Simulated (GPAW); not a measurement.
# Cu2O (Cuprite) (Pn-3m) in GPAW: further runs

Runs on Cu2O (Cuprite). Level: PBE. Tasks: single point.

Program: GPAW 26.7.0. These are calculated values, not measurements. Logs are shortened: lines on timing, memory, paths and dates and some standing lists are left out, and cuts for length are marked. The log counts tension as positive stress, the text compression.

**What was measured.**

“Importance of surface oxygen vacancies for ultrafast hot carrier relaxation and transport in Cu2O”, 2021, arxiv:2103.03167 quotes, for a bulk crystal of Cu2O: band gap 2.17 eV (direct).

How close the calculation comes is told below.

### 1 The structure

It takes space group Pn-3m (No. 224, cubic). Conventional cell: a = 4.260 Å, b = 4.260 Å, c = 4.260 Å, α = 90.00°, β = 90.00°, γ = 90.00°. Around Cu (site symmetry -3m) lie 2 O at 1.84 Å. O (site symmetry -43m) is surrounded by 4 Cu at 1.84 Å.

### 2 Single point, PBE

Input file run.py:

```python
from ase.dft.bandgap import bandgap
from ase.io import read, write
from ase.units import GPa
from gpaw import GPAW, PW

atoms = read('POSCAR')

calc = GPAW(mode=PW(800),
            xc='PBE',
            kpts={'size': (6, 6, 6), 'gamma': True},
            occupations={'name': 'methfessel-paxton', 'order': 0, 'width': 0.02},
            nbands=51,
            convergence={'density': 1e-05, 'energy': 1e-05},
            maxiter=150,
            txt='gpaw.txt')
atoms.calc = calc
energy = atoms.get_potential_energy()
forces = atoms.get_forces()
stress = atoms.get_stress()
calc.write('gs.gpw')
write('result.traj', atoms)
print(f'Energy: {energy:.6f} eV')
print('Forces (eV/A):')
print(forces.round(4))
print('Stress (GPa):', (stress / GPa).round(3))
print('Fermi level:', round(calc.get_fermi_level(), 4), 'eV')
print(f'Gap: {bandgap(calc)[0]:.4f} eV, direct: {bandgap(calc, direct=True)[0]:.4f} eV')
```

Input file POSCAR:

```
Cu2O
1.0
    4.2600000000      0.0000000000      0.0000000000
    0.0000000000      4.2600000000      0.0000000000
    0.0000000000      0.0000000000      4.2600000000
Cu O
4 2
Direct
    0.7500000000      0.2500000000      0.7500000000
    0.7500000000      0.7500000000      0.2500000000
    0.2500000000      0.7500000000      0.7500000000
    0.2500000000      0.2500000000      0.2500000000
    0.5000000000      0.5000000000      0.5000000000
    0.0000000000      0.0000000000      0.0000000000
```

Potentials or basis: GPAW PAW data sets (gpaw-data 1.2.1), pw.

The run is started by

```bash
$ OMP_NUM_THREADS=1 python run.py
```

gpaw.txt:

```text
__  _  _
 | _ |_)|_||  |
 |__||  | ||/\| - 26.7.0

Input parameters:
  mode=PW(ecut=800.0),
  convergence={'density': 1e-05, 'energy': 1e-05},
  kpts=MonkhorstPack(size=(6, 6, 6), gamma=True),
  maxiter=150,
  nbands=51,
  occupations=Occupations(name='methfessel-paxton', order=0, width=0.02),
  xc=XC(name='PBE')

Diagonalizing LCAO Hamiltonian
Converting LCAO to pw mode
    .---------.
   /|         |
  / | Cu      |
 *  |         |
 |  |  O CuCu |
 |  .---------.
 | /Cu       /
 |/         /
 O---------*

Atoms  # Å, Bohr magnetons
|   | symbol |        x |        y |        z |    initial magnetic moments |
|---|--------|----------|----------|----------|-----------------------------|
| 0 |     Cu | 3.195000 | 1.065000 | 3.195000 | ( 0.0000,  0.0000,  0.0000) |
| 1 |     Cu | 3.195000 | 3.195000 | 1.065000 | ( 0.0000,  0.0000,  0.0000) |
| 2 |     Cu | 1.065000 | 3.195000 | 3.195000 | ( 0.0000,  0.0000,  0.0000) |
| 3 |     Cu | 1.065000 | 1.065000 | 1.065000 | ( 0.0000,  0.0000,  0.0000) |
| 4 |      O | 2.130000 | 2.130000 | 2.130000 | ( 0.0000,  0.0000,  0.0000) |
| 5 |      O | 0.000000 | 0.000000 | 0.000000 | ( 0.0000,  0.0000,  0.0000) |

Unit cell  # Å
| periodic |        x |        y |        z |  lengths |    angles |
|----------|----------|----------|----------|----------|-----------|
|      yes | 4.260000 | 0.000000 | 0.000000 | 4.260000 | 90.000000 |
|      yes | 0.000000 | 4.260000 | 0.000000 | 4.260000 | 90.000000 |
|      yes | 0.000000 | 0.000000 | 4.260000 | 4.260000 | 90.000000 |

Number of symmetries: 24
Symmetry operations  # r_c * U_cc + t_c -> r_c
|    | kind |            matrix            |
|----|------|------------------------------|
|  0 |  E   |  1, 0, 0,  0, 1, 0,  0, 0, 1 |
|  1 |  σ   |  1, 0, 0,  0, 0, 1,  0, 1, 0 |
|  2 |  σ   |  1, 0, 0,  0, 0,-1,  0,-1, 0 |
|  3 |  C2  |  1, 0, 0,  0,-1, 0,  0, 0,-1 |
|  4 |  σ   |  0, 1, 0,  1, 0, 0,  0, 0, 1 |
|  5 |  C3  |  0, 1, 0,  0, 0, 1,  1, 0, 0 |
|  6 |  C3  |  0, 1, 0,  0, 0,-1, -1, 0, 0 |
|  7 |  S4  |  0, 1, 0, -1, 0, 0,  0, 0,-1 |
|  8 |  C3  |  0, 0, 1,  1, 0, 0,  0, 1, 0 |
|  9 |  σ   |  0, 0, 1,  0, 1, 0,  1, 0, 0 |
| 10 |  S4  |  0, 0, 1,  0,-1, 0, -1, 0, 0 |
| 11 |  C3  |  0, 0, 1, -1, 0, 0,  0,-1, 0 |
| 12 |  C3  |  0, 0,-1,  1, 0, 0,  0,-1, 0 |
| 13 |  σ   |  0, 0,-1,  0, 1, 0, -1, 0, 0 |
| 14 |  S4  |  0, 0,-1,  0,-1, 0,  1, 0, 0 |
| 15 |  C3  |  0, 0,-1, -1, 0, 0,  0, 1, 0 |
| 16 |  S4  |  0,-1, 0,  1, 0, 0,  0, 0,-1 |
| 17 |  C3  |  0,-1, 0,  0, 0, 1, -1, 0, 0 |
| 18 |  C3  |  0,-1, 0,  0, 0,-1,  1, 0, 0 |
| 19 |  σ   |  0,-1, 0, -1, 0, 0,  0, 0, 1 |
| 20 |  C2  | -1, 0, 0,  0, 1, 0,  0, 0,-1 |
| 21 |  S4  | -1, 0, 0,  0, 0, 1,  0,-1, 0 |
| 22 |  S4  | -1, 0, 0,  0, 0,-1,  0, 1, 0 |
| 23 |  C2  | -1, 0, 0,  0,-1, 0,  0, 0, 1 |

BZ-sampling:
  Number of BZ points: 216
  Number of IBZ points: 20

  Monkhorst-Pack size: [6, 6, 6]
  Monkhorst-Pack shift: [0.08333333333333333, 0.08333333333333333, 0.08333333333333333]

K-points  # in reciprocal-cell coordinates
|     |                                coordinates |     weight |
|-----|--------------------------------------------|------------|
|   0 | (  0.00000000,   0.00000000,   0.00000000) | 0.00462963 |
|   1 | (  0.16666667,   0.00000000,   0.00000000) | 0.02777778 |
|   2 | (  0.16666667,   0.16666667,   0.00000000) | 0.05555556 |
|   3 | (  0.16666667,   0.16666667,   0.16666667) | 0.03703704 |
|   4 | (  0.33333333,   0.00000000,   0.00000000) | 0.02777778 |
|   5 | (  0.33333333,   0.16666667,   0.00000000) | 0.11111111 |
|   6 | (  0.33333333,   0.16666667,   0.16666667) | 0.11111111 |
|   7 | (  0.33333333,   0.33333333,   0.00000000) | 0.05555556 |
|   8 | (  0.33333333,   0.33333333,   0.16666667) | 0.11111111 |
|   9 | (  0.33333333,   0.33333333,   0.33333333) | 0.03703704 |
| ... |                                            |            |
|  19 | (  0.50000000,   0.50000000,   0.50000000) | 0.00462963 |

Plane wave coefficients: 4012
Cutoff: 800.0 eV

Spin-components: 1 (collinear spins)
Bands:           51
Projectors:      34
Spin-degeneracy: 2
Datatype:        complex128

Parallelization:
  kpt:    1
  domain: 1
  band:   1

Density:
  Valence electrons: 56.0
  Components: 1
  Grid points: [28 28 28]
  Charge: 0.0  # |e|

Potential:
  Grid points: [28 28 28]

species:
  Cu:
    name:    Copper
    Z:       29.0
    valence: 11
    core:    18
    charge:  0.0  # [|e|]
    compensation charges:
      type: gauss
      rc: 0.33  # [Å]
      lmax: 2
    cutoffs:
      filter: 2.06  # [Å]
      core: 2.43  # [Å]
    projectors
    | kind |    occ | energy [eV] | rcut [Å] |
    |------|--------|-------------|----------|
    |   4s |  1.000 |      -4.609 |    1.164 |
    |   4p |  0.000 |      -0.698 |    1.164 |
    |   3d | 10.000 |      -5.039 |    1.058 |
    |    s |        |      22.603 |    1.164 |
    |    p |        |      26.513 |    1.164 |
    |    d |        |      22.172 |    1.058 |

    Using partial waves for Cu as LCAO basis

  O:
    name:    Oxygen
    Z:       8.0
    valence: 6
    core:    2
    charge:  0.0  # [|e|]
    compensation charges:
      type: gauss
      rc: 0.21  # [Å]
      lmax: 2
    cutoffs:
      filter: 1.17  # [Å]
      core: 0.83  # [Å]
    projectors
    | kind |    occ | energy [eV] | rcut [Å] |
    |------|--------|-------------|----------|
    |   2s |  2.000 |     -23.961 |    0.688 |
    |   2p |  4.000 |      -9.029 |    0.598 |
    |    s |        |       3.251 |    0.688 |
    |    p |        |      18.182 |    0.598 |
    |    d |        |       0.000 |    0.619 |

    Using partial waves for O as LCAO basis

Reference energy: -184167.511967  # eV

eigensolver:
  PPCG
  Converge bands: occupied
  niter=2

density mixing:
  MSR1-Mixer
  Pratt-step length: 0.05
  Maximum mixing coefficient: 0.75
  Old densities: 10
  SVD Regularization: 0.005
  Good broyden scale: 1.0
  Trust region scale: 1.0
  Backstep threshold: 4.0
  History deletion threshold: 6.0
  Fourier metric: weight=20.0, sigma=0.015

occupation numbers:
  Methfessel-Paxton:
    width: 0.0200  # eV
    order: 0

poisson solver:
  ecut: 6400.0  # eV

xc functional:
  name: PBE with 2 nearest neighbor stencil

convergence criteria:
- Maximum integral of absolute [dens]ity change: 1e-05 electrons / valence electron
- Maximum [total energy] change in last 3 cyles: 1e-05 eV / valence electron
- Maximum integral of absolute [eigenst]ate change: 4e-08 eV^2 / valence electron
maximum number of iterations: 150

SCF iterations
|iter     | |      energy | eigst |  dens |
|---------|-|-------------|-------|-------|
|iter:   1| |  -33.363450 | +0.42 |       |
|iter:   2| |  -30.998832 | -1.47 | -0.97 |
|iter:   3| |  -27.505193 | -1.09 | -1.08 |
|iter:   4| |  -27.444687 | -2.92 | -1.71 |
|iter:   5| |  -27.414746 | -3.44 | -1.88 |
|iter:   6| |  -27.412903 | -4.34 | -2.44 |
|iter:   7| |  -27.412889 | -5.60 | -3.11 |
|iter:   8| |  -27.412890c| -6.27 | -3.66 |
|iter:   9| |  -27.412890c| -7.60c| -4.35 |
|iter:  10| |  -27.412890c| -8.35c| -4.66 |
|iter:  11| |  -27.412890c| -7.86c| -4.92 |
|iter:  12| |  -27.412890c| -8.57c| -6.00c|

Converged in 12 steps
Energy contributions relative to reference atoms: (reference = -184167.511967)

Energy contributions:
  Kinetic:          -8.034522
  Coulomb:          -1.829125
  Zero:              0.766038
  External:          0.000000
  Xc:              -18.315281
  Entropy:          -0.000000
  Spinorbit:         0.000000
  ----------------------------
  Free energy:     -27.412890
  Extrapolated:    -27.412890

dipole moment: (-11.943529, -11.943529, -11.943529)  # |e|*Ang

Fermi level: 5.676
Eigenvalues  # (at kpt = [0.000, 0.000, 0.000])
| band index |      eig [eV] | occ [0-2] |
|------------|---------------|-----------|
|          0 |       -14.778 |     2.000 |
|        ... |               |           |
|         20 |         3.581 |     2.000 |
|         21 |         3.581 |     2.000 |
|         22 |         3.775 |     2.000 |
|         23 |         3.775 |     2.000 |
|         24 |         3.775 |     2.000 |
|         25 |         5.349 |     2.000 |
|         26 |         5.349 |     2.000 |
|         27 |         5.349 |     2.000 |
|         28 |         5.893 |     0.000 |
|         29 |         6.579 |     0.000 |
|         30 |         6.579 |     0.000 |
|         31 |        13.291 |     0.000 |
|         32 |        13.291 |     0.000 |
|         33 |        13.291 |     0.000 |
|         34 |        14.668 |     0.000 |
|         35 |        14.668 |     0.000 |
|        ... |               |           |
|         50 |        28.656 |     0.000 |

Gap: 0.545 eV
Transition (v -> c):
  (s=0, k=0, n=27, [0.00, 0.00, 0.00]) -> (s=0, k=0, n=28, [0.00, 0.00, 0.00])
No difference between direct/indirect transitions

Forces  # eV/Ang
|        x |        y |        z |
|----------|----------|----------|
|  0.00002 | -0.00002 |  0.00002 |  # Cu   0
|  0.00002 |  0.00002 | -0.00002 |  # Cu   1
| -0.00002 |  0.00002 |  0.00002 |  # Cu   2
| -0.00002 | -0.00002 | -0.00002 |  # Cu   3
| -0.00000 |  0.00000 |  0.00000 |  # O    4
| -0.00000 | -0.00000 | -0.00000 |  # O    5

Stress tensor  # eV/Ang^3
|         x |         y |         z |
|-----------|-----------|-----------|
| -0.033460 | -0.000000 | -0.000000 |
| -0.000000 | -0.033460 |  0.000000 |
| -0.000000 |  0.000000 | -0.033460 |

# Writing to gs.gpw (mode='')
```

Run time: 69 s. Hardware: 1 thread of Arm Neoverse V2, shared host; peak memory 0.26 GiB.

What came out:

* Free energy: -27.4129 eV
* Pressure: 5.4 GPa
* Band gap on the k mesh: 0.54 eV, direct

Caveat: with these Cu and Au data sets, volumes or pressures lay over 1.5 % or 2 GPa off other programs in two to four cells of ten.

### 3 Single point, PBE

Changes to run.py since step 2:

```diff
@@ -5,11 +5,10 @@
 
-atoms = read('POSCAR')
+atoms = read('Cu2O.xyz')
 
-calc = GPAW(mode=PW(800),
+calc = GPAW(mode=PW(650),
             xc='PBE',
-            kpts={'size': (6, 6, 6), 'gamma': True},
-            occupations={'name': 'methfessel-paxton', 'order': 0, 'width': 0.02},
+            kpts={'size': (5, 5, 5), 'gamma': True},
+            occupations={'name': 'fermi-dirac', 'width': 0.05},
             nbands=51,
-            convergence={'density': 1e-05, 'energy': 1e-05},
-            maxiter=150,
+            maxiter=120,
             txt='gpaw.txt')
```

Input file Cu2O.xyz:

```xyz
6
Lattice="4.2600000000 0.0000000000 0.0000000000 0.0000000000 4.2600000000 0.0000000000 0.0000000000 0.0000000000 4.2600000000" Properties=species:S:1:pos:R:3 pbc="T T T"
Cu     3.1950000000      1.0650000000      3.1950000000
Cu     3.1950000000      3.1950000000      1.0650000000
Cu     1.0650000000      3.1950000000      3.1950000000
Cu     1.0650000000      1.0650000000      1.0650000000
O      2.1300000000      2.1300000000      2.1300000000
O      0.0000000000      0.0000000000      0.0000000000
```

Potentials or basis: GPAW PAW data sets (gpaw-data 1.2.1), pw.

The run is started by

```bash
$ OMP_NUM_THREADS=1 python run.py
```

Wall time 32 s (1 thread of Arm Neoverse V2, shared host); peak memory 0.21 GiB.

The run converged. Its results:

```yaml
Free_energy: -27.2330 eV
Pressure: 4.3 GPa
Band_gap_on_the_k_mesh: 0.54 eV, direct
```

Levels at points of the mesh, in eV from the valence-band top:
| k point | band 24 | band 25 | band 26 | band 27 | band 28 | band 29 | band 30 | band 31 | band 32 | band 33 |
| --- | --- | --- | --- | --- | --- | --- | --- | --- | --- | --- |
| (0.00, 0.00, 0.00) | -1.57 | -1.57 | 0.00 | 0.00 | 0.00 | 0.54 | 1.23 | 1.23 | 7.94 | 7.94 |

Caveat: with these Cu and Au data sets, volumes or pressures lay over 1.5 % or 2 GPa off other programs in two to four cells of ten; the cutoff is short for stress and forces, so pressures can be off by a GPa or more; an odd mesh through Γ misses points on the zone boundary, where band edges often lie.

[end of part 1 of 2]
